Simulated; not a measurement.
# TaIn2Se2: a series of runs, part 2 of 2

## (5) Band structure, PBE (the (0 0 1) slab of TaInSe2, cut from the database cell, not relaxed)

File input.yaml:

```yaml
crystal:
  lattice:
    - [3.4409792069, 0.0, 0.0]
    - [-1.7204896035, 2.979975407, 0.0]
    - [0.0, 0.0, 24.34789598]
  atoms:
    - { symbol: In, position: [0.33333333, 0.66666666, 0.30803483] }
    - { symbol: Se, position: [0.33333333, 0.66666666, 0.4320148478] }
    - { symbol: Ta, position: [0.66666667, 0.33333334, 0.5] }
    - { symbol: Se, position: [0.33333333, 0.66666666, 0.5679851522] }
    - { symbol: In, position: [0.33333333, 0.66666666, 0.69196517] }
hamiltonian:
  xc: pbe
  pseudopotentials: { kind: paw, source: dft }
kpoints:
  mp_grid: { grid: [9, 9, 1] }
  band_path:
    path:
      - [0.0, 0.0, 0.0]
      - [0.5, 0.0, 0.0]
      - [0.3333333333, 0.3333333333, 0.0]
      - [0.0, 0.0, 0.0]
    npoints: 14
scf:
  occupations: { method: fermi_dirac, width: 0.05 }
  n_extra_bands: 12
output:
  forces: true
  eigenvalues: true
  fatbands: false
efield:
  axis: 3
  dipole_correction: true
  ramp_width: 0.04
```

Potentials or basis: built-in PAW earlier set.

On the command line:

```
$ dft run input.yaml --threads 4 --pin off --max-ram 11264MiB --backend cpu --events-out ev --progress --plain --runs-dir out
```

What it wrote:

```text
Warning: RAYON_NUM_THREADS=4 ignored (pool sized by the plan → 4); use --threads N
scf.n_extra_bands = 12 over 51 filled bands (N_el = 101.0): the run solves 63 bands
Engine: dft, aarch64-unknown-linux-gnu
Pseudopotentials: kind: paw
Pseudopotential: In, paw, valence charge 21, recommended cutoff 710 eV (normal), In.paw
Pseudopotential: Se, paw, valence charge 16, recommended cutoff 580 eV (normal), Se.paw
Pseudopotential: Ta, paw, valence charge 27, recommended cutoff 520 eV (normal), Ta.paw
Functional definition: PBE
  parameter kappa = 0.804
  parameter beta = 0.06672455060314922
  exchange = pbe_x(kappa = kappa, mu = beta*pi^2/3)
  correlation = pbe_c(beta = beta)
Crystal: 5 atoms, lattice volume = 249.664 Å³
Basis set: ecut = 710 eV, 10743 PW (Γ), exchange–correlation on 60×60×432 points (8 copies of the dense FFT grid, shifted against one another)
Bands: 63, of which v1, the nominal top of the filled ones, is band 51 counted from 1 (50 counted from 0)
Symmetry: 6 space group operations
k-points: 12 of 81 (time reversal used)
Non-local potential: In, projectors of the file, l = 0: 3, l = 1: 3, l = 2: 2, l = 3: 2
Non-local potential: Se, projectors of the file, l = 0: 2, l = 1: 2, l = 2: 3, l = 3: 1
Non-local potential: Ta, projectors of the file, l = 0: 3, l = 1: 3, l = 2: 2, l = 3: 3
PAW form: soft (Blöchl's): semilocal exchange-correlation on the pseudo side does not see the compensation charge
PAW one-centre angular grid: In, 590 points (default); XC on 64 Gauss nodes
PAW one-centre angular grid: Se, 590 points (default); XC on 64 Gauss nodes
PAW one-centre angular grid: Ta, 590 points (default); XC on 96 Gauss nodes
Initial density: superposition of atomic densities (neutral atoms: chi_scale 0, normalization atom)
Initial wavefunctions: pseudopotential atomic-orbital guess
Functional: x = pbe(κ = 0.804, μ = 0.2195149727645171), c = pbe(β = 0.06672455060314922)
SCF iter   1: F=—  HF=-45657.524073 eV  |F-HF|=—  |Δ(HF+E_count)|=         —  Δρ=1.88e-2  dr2=7.25e0  ethr=3.10e-3  p=0.000 e·Å  D=2.12e-13 V/Å  ΔV_dip=-0.00 eV  dr2_dipole=7.00e-10  V_vac-E_F(+/−)=4.97/4.97 eV  ⟨swp⟩=6.9  Hψ=2796  notcnv=0  defer=10
efield: sawtooth ramp at fractional position 0.9800 (placed from the atoms, in the widest stretch of the axis that holds none; the zero of the levels goes with the place), width 0.0400; the density the first Hamiltonian is built on has a dipole p = 0.000 e·Å; the dipole correction subtracts the counter field D = 2.12e-13 V/Å, which shifts the + side's vacuum level by -0.00 eV against the − side's; the planar-averaged density in the ramp window peaks in size at 1.5e-6 e/Å³
preconditioner: auto → LDOS  [insulator: Δε(μ)=0.236 eV  Ē_g=15.863 eV  σ=0.050 eV  W_gap=0.66  n_scr=60 (ndim 8)  ℏωp=17.7 eV  f_vac=0.475  D(μ)=2.58/eV (n_scr^D=10)  ε∞_Penn≈2.3  β→1.0]
SCF iter   2: F=—  HF=-45658.098043 eV  |F-HF|=—  |Δ(HF+E_count)|=   5.74e-1  Δρ=2.43e-2  dr2=2.75e1  ethr=3.10e-3  p=-0.000 e·Å  D=-2.24e-5 V/Å  ΔV_dip=0.00 eV  dr2_dipole=2.50e-7  V_vac-E_F(+/−)=2.35/2.35 eV  ⟨swp⟩=3.2  Hψ=1456  notcnv=0  defer=45  recentre
[... 8 lines left out ...]
SCF iter  11: F=-45656.580786 eV  HF=-45656.580786 eV  |F-HF|=3.90e-9  |Δ(HF+E_count)|=   2.95e-9  Δρ=2.30e-6  dr2=1.13e-8  ethr=9.90e-11  p=0.000 e·Å  D=2.72e-8 V/Å  ΔV_dip=-0.00 eV  dr2_dipole=2.69e-13  V_vac-E_F(+/−)=3.44/3.44 eV  ⟨swp⟩=12.9  Hψ=3272  notcnv=0
SCF 1 converged in 11 iterations: F = -45656.580786 eV  dr2 = 1.13e-8
NSCF: frozen V_eff on 43 k-points
efield: sawtooth ramp at fractional position 0.9800 (kept from the solve that this one continues, or follows in the run), width 0.0400; the density the first Hamiltonian is built on has a dipole p = 0.000 e·Å; the dipole correction subtracts the counter field D = 2.72e-8 V/Å, which shifts the + side's vacuum level by -0.00 eV against the − side's; the planar-averaged density in the ramp window peaks in size at 2.3e-6 e/Å³
SCF converged after 11 iterations
Free energy (F): -45656.580786 eV
Harris-Foulkes:  -45656.580786 eV  (|F-HF|=3.90e-9)
Internal energy: -45656.568535 eV  (E = F + TS)
E sigma→0 (E₀):  -45656.574661 eV
Entropy (-TS):   -0.012251 eV (-2.450 meV/atom)
Fermi energy:    4.339267 eV
Dipole field:    D = -0.000001 V/Å  (p = -0.000001 e·Å, saw-weighted, corrected)
Work function:   Φ+ = 3.4363 eV   Φ− = 3.4363 eV
Levels:          The Fermi level and band energies are counted from a zero that moves with the ramp; work functions are not
--- Per-component energies (eV) ---
  E_band       = -2904.142072
  E_kinetic    = 2665.503528
  E_local      = -138518.560194  (includes V_loc(G=0)·N_el)
  E_nonlocal   = 4195.560148
  E_hartree    = 64902.439431
  E_xc         = -1392.037307
  E_vxc        = -1131.769823  (∫ρ·V_xc dr)
  E_paw        = -19273.290078  (= ΣΔE_a)
  E_vpaw       = 80.238761  (= ΣTr[D̂ρ^β])
  E_aug_tail   = 0.000044  (compensation charges beyond the density's cutoff)
  E_efield     = 0.000000  (sawtooth field / dipole correction)
  E_vefield    = 0.000000  (∫n·V_field dr)
  E_ewald      = 41763.815891
  E_smearing   = -0.012251  (= −TS)
  E_closure    = -0.000000  (closes the sum)
  Σ components = -45656.580786   (vs F -45656.580786, Δ=0.00e0)
--- Forces (eV/Å), atoms counted from 1 ---
  atom   1  In     0.00000000    -0.00000000     0.19640647
  atom   2  Se    -0.00000000    -0.00000000    -0.48467710
  atom   3  Ta    -0.00000000    -0.00000000    -0.00000026
  atom   4  Se    -0.00000000    -0.00000000     0.48467699
  atom   5  In    -0.00000000     0.00000000    -0.19640663
  max |Σ_I F_I| component: 5.33e-7 eV/Å
--- Band table (eV; the first three rows and the last of 12) ---
  k-point 0: bands = ["-111.2464", "-111.2464", "-69.7411", "-69.7411", "-69.6975", "-69.6975", "-69.6975", "-69.6975", "-63.8409", "-43.4972", "-43.4957", "-43.4957", "-43.4949", "-43.4946", "-43.4946", "-43.4745", "-43.4745", "-43.4743", "-43.4743", "-30.3409", "-30.2633", "-30.2633", "-15.7056", "-15.6863", "-15.6863", "-15.6831", "-15.6577", "-15.6577", "-15.6558", "-10.5659", "-10.4312", "-10.3092", "-10.3092", "-10.3092", "-10.3092", "-10.2675", "-10.2120", "-10.2120", "-10.2120", "-10.2120", "-9.2525", "-3.2226", "-2.7927", "-1.3987", "1.4240", "1.9374", "1.9374", "2.9649", "2.9649", "3.5084", "5.2643", "5.6042", "7.1344", "7.1344", "7.1956", "7.1956", "7.5024", "7.9768", "8.4774", "9.2534", "10.4320", "11.1846", "11.9827"]
  k-point 1: bands = ["-111.2464", "-111.2464", "-69.7411", "-69.7411", "-69.6979", "-69.6979", "-69.6976", "-69.6976", "-63.8399", "-43.4971", "-43.4957", "-43.4956", "-43.4948", "-43.4947", "-43.4946", "-43.4745", "-43.4743", "-43.4742", "-43.4740", "-30.3354", "-30.2893", "-30.2692", "-15.7039", "-15.6868", "-15.6856", "-15.6846", "-15.6586", "-15.6579", "-15.6550", "-10.4942", "-10.4149", "-10.3150", "-10.3136", "-10.2837", "-10.2837", "-10.2288", "-10.2270", "-10.2153", "-10.2153", "-10.1671", "-9.1818", "-3.0149", "-2.5955", "-1.1950", "1.3481", "1.3628", "2.0616", "2.6559", "2.6851", "3.6652", "5.3389", "5.3428", "7.0291", "7.0353", "7.0578", "7.4553", "7.8050", "8.2135", "9.0249", "9.7246", "10.6591", "11.3196", "11.3293"]
  k-point 2: bands = ["-111.2464", "-111.2464", "-69.7410", "-69.7410", "-69.6989", "-69.6989", "-69.6978", "-69.6978", "-63.8373", "-43.4968", "-43.4958", "-43.4956", "-43.4953", "-43.4947", "-43.4943", "-43.4744", "-43.4743", "-43.4735", "-43.4733", "-30.3547", "-30.3214", "-30.2842", "-15.6998", "-15.6886", "-15.6880", "-15.6838", "-15.6608", "-15.6583", "-15.6529", "-10.4103", "-10.3934", "-10.3144", "-10.3063", "-10.2643", "-10.2640", "-10.2236", "-10.2236", "-10.2184", "-10.2184", "-9.8098", "-8.9913", "-2.4153", "-2.0074", "-0.6493", "0.2195", "0.9316", "2.1207", "2.1243", "2.3592", "3.8031", "5.0081", "5.5761", "6.8699", "7.1712", "7.3796", "8.0597", "8.3385", "8.4540", "8.4594", "8.8697", "9.7466", "10.9336", "11.2535"]
  k-point 11: bands = ["-111.2463", "-111.2463", "-69.7408", "-69.7408", "-69.6999", "-69.6999", "-69.6999", "-69.6999", "-63.8313", "-43.4965", "-43.4959", "-43.4959", "-43.4951", "-43.4951", "-43.4935", "-43.4732", "-43.4730", "-43.4730", "-43.4729", "-30.4303", "-30.3994", "-30.2876", "-15.6980", "-15.6897", "-15.6884", "-15.6820", "-15.6635", "-15.6623", "-15.6482", "-10.2969", "-10.2969", "-10.2969", "-10.2969", "-10.2685", "-10.2679", "-10.2170", "-10.2170", "-10.2168", "-10.2168", "-8.6069", "-8.4294", "-0.8645", "-0.8584", "-0.3036", "-0.0539", "0.7140", "0.8659", "2.3859", "2.9000", "4.1813", "4.2871", "4.3462", "4.4487", "4.8914", "6.2436", "7.3300", "7.5778", "8.0888", "9.4385", "9.5191", "9.9099", "10.1589", "10.7104"]
```

Wall time 32 s (4 threads of Arm Neoverse V1, shared host); peak memory 1.5 GiB.

What came out:

```yaml
Free_energy: -45656.5808 eV
Largest_force: 0.485 eV/Å
Band_gap_on_the_k_mesh: none (metal or under the smearing width)
Work_function_of_the_upper_face: 3.44 eV
Work_function_of_the_lower_face: 3.44 eV
Dipole_across_the_slab: 0.000 e·Å
```

Forces in eV/Å, atoms in the order of the input:
```
In   0.000  0.000  0.196
Se   0.000  0.000 -0.485
Ta   0.000  0.000  0.000
Se   0.000  0.000  0.485
In   0.000  0.000 -0.196
```

Levels at the corners of the path, in eV from the Fermi level:
```
point  band 46  band 47  band 48  band 49  band 50  band 51  band 52  band 53  band 54  band 55
    Γ    -2.40    -2.40    -1.37    -1.37    -0.83     0.93     1.26     2.80     2.80     2.86
    M    -3.03    -2.78    -1.90    -1.68    -1.54    -1.51    -0.74     2.89     2.96     3.11
    K    -3.63    -3.47    -1.95    -1.44    -0.16    -0.05     0.01     0.11     0.55     1.90
    Γ    -2.40    -2.40    -1.37    -1.37    -0.83     0.93     1.26     2.80     2.80     2.86
```

Caveat: spin-orbit coupling is left out, which moves the levels of the heavy elements.

## (6) Band structure, PBE (the (0 0 1) slab of TaInSe2, cut from the database cell, not relaxed)

input.yaml: that of step 5 with these lines changed.

```diff
@@ -13,3 +13,3 @@
   xc: pbe
-  pseudopotentials: { kind: paw, source: dft }
+  pseudopotentials: { kind: nc }
 kpoints:
```

Potentials or basis: NC.

On the command line:

```
$ dft run input.yaml --threads 4 --pin off --max-ram 11264MiB --backend cpu --events-out ev --progress --plain --runs-dir out
```

What it wrote:

```text
Warning: RAYON_NUM_THREADS=4 ignored (pool sized by the plan → 4); use --threads N
scf.n_extra_bands = 12 over 43 filled bands (N_el = 85.0): the run solves 55 bands
[... 2 set-up lines as earlier in the session ...]
Pseudopotential: In, nc, valence charge 13, recommended cutoff 952.398519 eV (normal), In.nc.paw
Pseudopotential: Se, nc, valence charge 16, recommended cutoff 1170.089609 eV (normal), Se.nc.paw
Pseudopotential: Ta, nc, valence charge 27, recommended cutoff 1000 eV (normal), Ta.nc.paw
[... 5 set-up lines as earlier in the session ...]
Crystal: 5 atoms, lattice volume = 249.664 Å³
Basis set: ecut = 1170.089609 eV, 22815 PW (Γ), exchange–correlation on 80×80×576 points (8 copies of the dense FFT grid, shifted against one another)
Bands: 55, of which v1, the nominal top of the filled ones, is band 43 counted from 1 (42 counted from 0)
[... 1 set-up line as earlier in the session ...]
k-points: 12 of 81 (time reversal used)
Non-local potential: In, projectors of the file, l = 0: 2, l = 1: 2, l = 2: 2, l = 3: 1
[... 5 set-up lines as earlier in the session ...]
[... 20 lines left out ...]
E sigma→0 (E₀):  -18282.547768 eV
Entropy (-TS):   -0.012310 eV (-2.462 meV/atom)
Fermi energy:    4.237014 eV
Dipole field:    D = -0.000002 V/Å  (p = -0.000002 e·Å, saw-weighted, corrected)
Work function:   Φ+ = 3.4350 eV   Φ− = 3.4350 eV
Levels:          The Fermi level and band energies are counted from a zero that moves with the ramp; work functions are not
--- Per-component energies (eV) ---
  E_band       = -1632.925068
  E_kinetic    = 10098.187485
  E_local      = -110930.106236  (includes V_loc(G=0)·N_el)
  E_nonlocal   = -4968.605895
  E_hartree    = 53224.013987
  E_xc         = -3746.999270
  E_vxc        = -2280.428457  (∫ρ·V_xc dr)
  E_efield     = 0.000000  (sawtooth field / dipole correction)
  E_vefield    = 0.000000  (∫n·V_field dr)
  E_ewald      = 38040.968316
  E_smearing   = -0.012310  (= −TS)
  E_closure    = -0.000000  (closes the sum)
  Σ components = -18282.553923   (vs F -18282.553923, Δ=0.00e0)
--- Forces (eV/Å), atoms counted from 1 ---
  atom   1  In     0.00000000     0.00000000     0.20002257
  atom   2  Se    -0.00000000    -0.00000000    -0.48075404
  atom   3  Ta     0.00000000    -0.00000000     0.00002284
  atom   4  Se    -0.00000000    -0.00000000     0.48076330
  atom   5  In     0.00000000     0.00000000    -0.20001418
  max |Σ_I F_I| component: 4.05e-5 eV/Å
--- Band table (eV; the first three rows and the last of 12) ---
  k-point 0: bands = ["-63.9416", "-43.6832", "-43.6808", "-43.6796", "-43.6796", "-43.6785", "-43.6785", "-43.6484", "-43.6484", "-43.6482", "-43.6482", "-30.4504", "-30.3724", "-30.3724", "-15.8234", "-15.8003", "-15.7855", "-15.7855", "-15.7423", "-15.7423", "-15.7350", "-10.6700", "-10.5304", "-10.4222", "-10.4222", "-10.4222", "-10.4222", "-10.3708", "-10.3157", "-10.3157", "-10.3157", "-10.3157", "-9.3563", "-3.3264", "-2.9000", "-1.4957", "1.3194", "1.8328", "1.8328", "2.8602", "2.8602", "3.4052", "5.1621", "5.5037", "7.0313", "7.0313", "7.0907", "7.0907", "7.3991", "7.8745", "8.3661", "9.1475", "10.3306", "11.0830", "11.8802"]
  k-point 1: bands = ["-63.9406", "-43.6831", "-43.6807", "-43.6796", "-43.6795", "-43.6787", "-43.6785", "-43.6483", "-43.6482", "-43.6481", "-43.6479", "-30.4449", "-30.3985", "-30.3784", "-15.8217", "-15.8019", "-15.7860", "-15.7848", "-15.7432", "-15.7425", "-15.7342", "-10.5963", "-10.5143", "-10.4279", "-10.4264", "-10.3967", "-10.3967", "-10.3325", "-10.3307", "-10.3190", "-10.3190", "-10.2723", "-9.2859", "-3.1186", "-2.7027", "-1.2921", "1.2436", "1.2584", "1.9571", "2.5526", "2.5806", "3.5621", "5.2384", "5.2421", "6.9241", "6.9299", "6.9532", "7.3520", "7.7020", "8.1108", "8.9187", "9.6138", "10.5572", "11.2209", "11.2305"]
  k-point 2: bands = ["-63.9381", "-43.6828", "-43.6803", "-43.6797", "-43.6795", "-43.6791", "-43.6786", "-43.6482", "-43.6482", "-43.6473", "-43.6472", "-30.4638", "-30.4308", "-30.3933", "-15.8176", "-15.8058", "-15.7872", "-15.7830", "-15.7454", "-15.7430", "-15.7321", "-10.5126", "-10.4968", "-10.4249", "-10.4151", "-10.3681", "-10.3678", "-10.3315", "-10.3315", "-10.3272", "-10.3272", "-9.9172", "-9.0961", "-2.5186", "-2.1144", "-0.7467", "0.1160", "0.8279", "2.0166", "2.0236", "2.2550", "3.7000", "4.9073", "5.4767", "6.7655", "7.0668", "7.2721", "7.9562", "8.2379", "8.3526", "8.3606", "8.7667", "9.6436", "10.8216", "11.1512"]
  k-point 11: bands = ["-63.9320", "-43.6819", "-43.6804", "-43.6798", "-43.6795", "-43.6790", "-43.6790", "-43.6470", "-43.6468", "-43.6468", "-43.6467", "-30.5396", "-30.5085", "-30.3970", "-15.8153", "-15.8075", "-15.7877", "-15.7811", "-15.7481", "-15.7468", "-15.7275", "-10.4007", "-10.4007", "-10.4007", "-10.4007", "-10.3677", "-10.3671", "-10.3300", "-10.3300", "-10.3298", "-10.3298", "-8.7153", "-8.5365", "-0.9669", "-0.9611", "-0.4003", "-0.1551", "0.6121", "0.7644", "2.2860", "2.8023", "4.0799", "4.1866", "4.2457", "4.3479", "4.7872", "6.1398", "7.2271", "7.4758", "7.9879", "9.3355", "9.4172", "9.8078", "10.0473", "10.6071"]
```

bands.tsv:

```text
[... 53 lines left out ...]
```

Wall time 59 s (4 threads of Arm Neoverse V1, shared host); peak memory 2.3 GiB.

Results:

| Item | Value |
| --- | --- |
| Free energy | -18282.5539 eV |
| Largest force | 0.481 eV/Å |
| Band gap on the k mesh | none (metal or under the smearing width) |
| Work function of the upper face | 3.44 eV |
| Work function of the lower face | 3.43 eV |
| Dipole across the slab | 0.000 e·Å |

Forces on the atoms (eV/Å):
```
In   0.000  0.000  0.200
Se   0.000  0.000 -0.481
Ta   0.000  0.000  0.000
Se   0.000  0.000  0.481
In   0.000  0.000 -0.200
```

Levels at the corners of the path, in eV from the Fermi level:
```csv
point,band 39,band 40,band 41,band 42,band 43,band 44,band 45,band 46
Γ,-2.40,-1.38,-1.38,-0.83,0.93,1.27,2.79,2.79
M,-2.78,-1.90,-1.67,-1.54,-1.51,-0.74,2.89,2.96
K,-3.47,-1.95,-1.43,-0.16,-0.05,0.01,0.11,0.55
Γ,-2.40,-1.38,-1.38,-0.83,0.93,1.27,2.79,2.79
```

Caveat: spin-orbit coupling is left out, which moves the levels of the heavy elements.

## (7) Summary

```tsv
potentials or basis	cutoff (eV)	gap on the mesh (eV)	largest force (eV/Å)	work function (eV)
SPMS NC	816	none	0.49	3.44
PseudoDojo standard (PBE files)	1170	none	0.49	3.44
PseudoDojo stringent (PBE files)	1796	none	0.47	3.44
built-in PAW earlier set	710	none	0.48	3.44
NC	1170	none	0.48	3.44
```

Alike in all rows: task band structure; level PBE; no spin polarisation; cell the (0 0 1) slab of TaInSe2, cut from the database cell, not relaxed; k mesh 9 × 9 × 1; smearing fermi-dirac 0.05 eV.

Caveats: spin-orbit coupling is left out, which moves the levels of the heavy elements.

Absolute energies hang on the potentials; compare differences alone.
